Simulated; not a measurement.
# NiI2 (R-3m): which electronic and magnetic state is lowest

An exercise on one series of results from a longer session: the logs are not shown, and one member is left open.

Method: DFT PBE, scalar-relativistic, plane waves, PAW.

3 further runs of the same task are left out: 2 that didn't finish, 1 set aside as unsound or not needed.

**The system as given**

It takes space group R-3m (No. 166, trigonal). Conventional cell: a = 3.912 Å, b = 3.912 Å, c = 19.456 Å, α = 90.00°, β = 90.00°, γ = 120.00°. Ni (site symmetry -3m) is surrounded by 6 I at 2.71 Å. I (site symmetry 3m) has 3 Ni at 2.71 Å as nearest neighbours.

Structure file:

```cif
data_structure
_symmetry_space_group_name_H-M 'P 1'
_symmetry_Int_Tables_number 1
_cell_length_a 6.8675
_cell_length_b 6.8675
_cell_length_c 6.8675
_cell_angle_alpha 33.099
_cell_angle_beta 33.099
_cell_angle_gamma 33.099
_cell_volume 85.97
loop_
_atom_site_label
_atom_site_type_symbol
_atom_site_fract_x
_atom_site_fract_y
_atom_site_fract_z
_atom_site_occupancy
Ni1 Ni 0.00000 0.00000 0.00000 1
I1 I 0.25592 0.25592 0.25592 1
I2 I 0.74408 0.74408 0.74408 1
```

Origin of the cell: volume kept, shape and atoms relaxed. An earlier run on this cell at PBE gave 1.78 GPa at 28.656 Å³/atom (10×10×10 mesh), gap on the mesh 0.12 eV, moments in the atoms' spheres Ni 1.26; I 0.23 μB.

Set-up of the first run:

Contents of input.yaml:

```yaml
crystal:
  lattice:
    - [1.9561769691, 1.1293992997, 6.4854108669]
    - [-1.9561769691, 1.1293992997, 6.4854108669]
    - [0.0, -2.2587985993, 6.4854108669]
  atoms:
    - { symbol: Ni, position: [0.0, 0.0, 0.0] }
    - { symbol: I, position: [0.2559163339, 0.2559163339, 0.2559163339] }
    - { symbol: I, position: [0.7440836661, 0.7440836661, 0.7440836661] }
basis:
  ecutwfc: 420
  ecutrho_ratio: 4
kpoints:
  mp_grid: { grid: [10, 10, 10] }
hamiltonian:
  xc: pbe
scf:
  occupations: { method: gaussian, width: 0.05 }
output:
  forces: true
  stress: true
  eigenvalues: true
```

Run with:

```sh
$ dft run input.yaml --threads 4 --pin off --max-ram 9216MiB --backend cpu --events-out ev --progress --plain --runs-dir out
```

Among the steps run: No spin polarisation; Antiferromagnetic, doubled cell, propagation vector (0, 0, 1/2); Antiferromagnetic, doubled cell, propagation vector (0, 1/2, 1/2); Antiferromagnetic, doubled cell, propagation vector (1/2, 1/2, 1/2); Small parallel starting moments.

One table of the session follows, with a row left open; its other results are not shown here.

```
                                                              start  from the base state (meV/atom)  gap (eV)
                                                      ferromagnetic                             0.0      0.12
                                               no spin polarisation                            94.6     metal
    antiferromagnetic, doubled cell, propagation vector (0, 0, 1/2)                               ?         ?
  antiferromagnetic, doubled cell, propagation vector (0, 1/2, 1/2)                             8.4      0.13
antiferromagnetic, doubled cell, propagation vector (1/2, 1/2, 1/2)                           -10.1      0.34
                                    small parallel starting moments                             0.0      0.12
```

**Question.** Estimate the row for antiferromagnetic, doubled cell, propagation vector (0, 0, 1/2).

As computed: from the base state (meV/atom): 0.9; gap (eV): 0.24. In the column «from the base state (meV/atom)» it lies between small parallel starting moments (0.0) and antiferromagnetic, doubled cell, propagation vector (0, 1/2, 1/2) (8.4).

Propagation vectors are in units of the typed cell's reciprocal vectors.

Caveats from the session: Only a few orders and starts were tried, so a lower state isn't excluded.

Wall times, where recorded: PBE single point (5 runs, 3 to 6 atoms), 11 s to 2.5 min each; PBE fixed-volume relaxation (3 atoms), 3 min. They ran on 4 threads of Intel Xeon at 2.5 GHz (Skylake/Cascade Lake). This isn't a like-for-like benchmark. The hosts were shared, and the program was a development build.
